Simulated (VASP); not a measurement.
The system is CaNi2.

```
CELL_PARAMETERS angstrom
0.00000 3.56266 3.56266
3.56266 0.00000 3.56266
3.56266 3.56266 0.00000
ATOMIC_POSITIONS crystal
Ni 0.12500 0.12500 0.62500
Ni 0.12500 0.62500 0.12500
Ni 0.62500 0.12500 0.12500
Ni 0.12500 0.12500 0.12500
Ca 0.75000 0.75000 0.75000
Ca 0.50000 0.50000 0.50000
```

The cell is a database's computed one.

- Program: VASP 6.6.1
- Task: relaxation of cell and atoms
- Functional: PBEsol
- Dispersion: D3(BJ)
- Potentials or basis: VASP PAW PBE potentials, release 64 (Ni, Ca_sv)
- Cutoff: 600 eV
- k mesh: 7 × 7 × 7
- Occupations: fermi-dirac, width 0.05 eV
- Spin: collinear spin, ferromagnetic start
- Starting moments: [1.0, 1.0, 1.0, 1.0, 0.0, 0.0] μB

At the start: pressure -6.6 GPa; volume 15.07 Å³/atom.

**Question.** How do energy, volume and symmetry change on relaxing?

**Answer.** Over 3 steps the energy falls by 21.3 meV/atom and the volume is 14.10 Å³/atom (-6.5 %); space group Fd-3m (No. 227, to 0.05 Å); moment 0.00 μB per cell.

Step by step:
| step | energy change (eV) | largest force (eV/Å) | pressure (GPa) | volume (Å³) |
| --- | --- | --- | --- | --- |
| 1 | 0.0000 | 0.0000 | -6.61 | 90.44 |
| 2 | -0.1089 | 0.0000 | 3.01 | 82.54 |
| 3 | -0.1278 | 0.0000 | 0.02 | 84.60 |

Final structure:
```xyz
6
Lattice="0.0000 3.4843 3.4843 3.4843 0.0000 3.4843 3.4843 3.4843 0.0000" Properties=species:S:1:pos:R:3 pbc="T T T"
Ni    2.6132    2.6132    0.8711
Ni    2.6132    0.8711    2.6132
Ni    0.8711    2.6132    2.6132
Ni    0.8711    0.8711    0.8711
Ca    5.2265    5.2265    5.2265
Ca    3.4843    3.4843    3.4843
```

Caveat: the PAW data sets were made with another functional, which shifts forces and pressure a little; pairwise dispersion overbinds metals, which lowers pressure and volume.

The PBEsol+D3(BJ) cell relaxation behind this (6 atoms in its input) took 11 min of wall time on one MPI rank of Intel Xeon 6975P-C (Granite Rapids). Launch command: `mpirun -np 1 vasp_std > vasp.out`. The host was shared with other jobs.
